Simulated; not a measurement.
TiS2: single point with PBE

Crystal: TiS2.

```xyz
3
Lattice="3.4120 0.0000 0.0000 -1.7060 2.9549 0.0000 0.0000 0.0000 5.6950" Properties=species:S:1:pos:R:3 pbc="T T T"
Ti    0.0000    0.0000    0.0000
S     1.7060    0.9850    4.2713
S     0.0000    1.9699    1.4238
```

```
Program             : unnamed code
Task                : single point
Functional          : PBE
Potentials or basis : built-in PAW
Cutoff              : 420 eV (not typed: the program's choice for these potentials)
k mesh              : 9 × 9 × 5
Occupations         : gaussian, width 0.015 eV
Spin                : no spin polarisation
```

| Item | Value |
| --- | --- |
| Pressure | 0.4 GPa |
| Largest force | 0.130 eV/Å |
| Band gap on the k mesh | none (metal or under the smearing width) |

Forces in eV/Å, atoms in the order of the input:
```
Ti   0.000  0.000  0.000
S    0.000  0.000  0.130
S    0.000  0.000 -0.130
```

Stress tensor (GPa, compression positive):
```
-0.03  0.00  0.00
 0.00 -0.03  0.00
 0.00  0.00  1.20
```

Levels at points of the mesh, in eV from the Fermi level:
| k point | band 9 | band 10 | band 11 | band 12 | band 13 | band 14 | band 15 | band 16 |
| --- | --- | --- | --- | --- | --- | --- | --- | --- |
| (0.00, 0.00, 0.00) | -2.77 | -0.02 | 0.07 | 0.07 | 0.50 | 0.50 | 0.91 | 3.44 |

Run time: 0.5 s on 2 threads of AMD EPYC 9R45 96-Core Processor (Zen 5), on a shared host, peak memory 0.41 GiB.
